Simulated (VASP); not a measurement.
A run of VASP 6.6.1 is set up as follows.

run.py

```python
from ase.calculators.vasp import Vasp
from ase.dft.bandgap import bandgap
from ase.io import read

atoms = read('Ca2AsI.cif', primitive_cell=True, subtrans_included=False)
calc = Vasp(
    directory='calc',
    xc='pbe',
    pp='PBE',
    setups='minimal',
    prec='Accurate',
    encut=500,
    ediff=1e-06,
    ismear=0,
    sigma=0.02,
    lreal=False,
    lasph=True,
    nelm=60,
    algo='Normal',
    isif=2,
    lwave=False,
    lcharg=False,
    kpts=[7, 7, 7],
    gamma=True,
)
atoms.calc = calc

print('energy (eV):', atoms.get_potential_energy())
print('free energy (eV):', atoms.get_potential_energy(force_consistent=True))
print('forces (eV/A):')
print(atoms.get_forces())
print('stress (eV/A^3, Voigt):', atoms.get_stress())
print('Fermi level (eV):', calc.get_fermi_level())
gap, top, bottom = bandgap(calc)
print('band gap (eV):', gap, 'from (spin, k, band)', top, 'to', bottom)
```

Ca2AsI.cif

```cif
data_Ca2AsI
_cell_length_a 4.39700000
_cell_length_b 4.39700000
_cell_length_c 22.29000000
_cell_angle_alpha 90.00000000
_cell_angle_beta 90.00000000
_cell_angle_gamma 120.00000000
_space_group_name_H-M_alt 'R-3m'
_space_group_name_Hall '-R 3 2"'
_space_group_IT_number 166
loop_
_space_group_symop_operation_xyz
'x,y,z'
'-x,-y,-z'
'-y,x-y,z'
'y,-x+y,-z'
'-x+y,-x,z'
'x-y,x,-z'
'y,x,-z'
'-y,-x,z'
'x-y,-y,-z'
'-x+y,y,z'
'-x,-x+y,-z'
'x,x-y,z'
'x+2/3,y+1/3,z+1/3'
'-x+2/3,-y+1/3,-z+1/3'
'-y+2/3,x-y+1/3,z+1/3'
'y+2/3,-x+y+1/3,-z+1/3'
'-x+y+2/3,-x+1/3,z+1/3'
'x-y+2/3,x+1/3,-z+1/3'
'y+2/3,x+1/3,-z+1/3'
'-y+2/3,-x+1/3,z+1/3'
'x-y+2/3,-y+1/3,-z+1/3'
'-x+y+2/3,y+1/3,z+1/3'
'-x+2/3,-x+y+1/3,-z+1/3'
'x+2/3,x-y+1/3,z+1/3'
'x+1/3,y+2/3,z+2/3'
'-x+1/3,-y+2/3,-z+2/3'
'-y+1/3,x-y+2/3,z+2/3'
'y+1/3,-x+y+2/3,-z+2/3'
'-x+y+1/3,-x+2/3,z+2/3'
'x-y+1/3,x+2/3,-z+2/3'
'y+1/3,x+2/3,-z+2/3'
'-y+1/3,-x+2/3,z+2/3'
'x-y+1/3,-y+2/3,-z+2/3'
'-x+y+1/3,y+2/3,z+2/3'
'-x+1/3,-x+y+2/3,-z+2/3'
'x+1/3,x-y+2/3,z+2/3'
loop_
_atom_site_label
_atom_site_type_symbol
_atom_site_symmetry_multiplicity
_atom_site_Wyckoff_symbol
_atom_site_fract_x
_atom_site_fract_y
_atom_site_fract_z
_atom_site_occupancy
I1 I 3 a 0.0000000000 0.0000000000 0.0000000000 1
As1 As 3 b 0.3333333333 0.6666666667 0.1666666667 1
Ca1 Ca 6 c 0.6666666667 0.3333333333 0.1020333333 1
```

Potentials or basis: VASP PAW PBE potentials, release 64 (As, Ca_pv, I).

Run with:

```bash
$ python run.py
```

Estimate the band gap on the k mesh.

1.59 eV, indirect (least direct gap 1.89 eV).

Estimate the largest force.

0.007 eV/Å.

What does it give for the pressure?

0.3 GPa.

Stress tensor (GPa, compression positive):
```
0.20 0.00 0.00
0.00 0.20 0.00
0.00 0.00 0.50
```

Caveat: spin-orbit coupling is left out, which moves the levels of the heavy elements; an odd mesh through Γ misses points on the zone boundary, where band edges often lie.

Run time: the PBE single point behind this (4 atoms in its input) took 3.4 min of wall time on one MPI rank of Intel Xeon Platinum 8488C (Sapphire Rapids). The host was shared with other jobs.
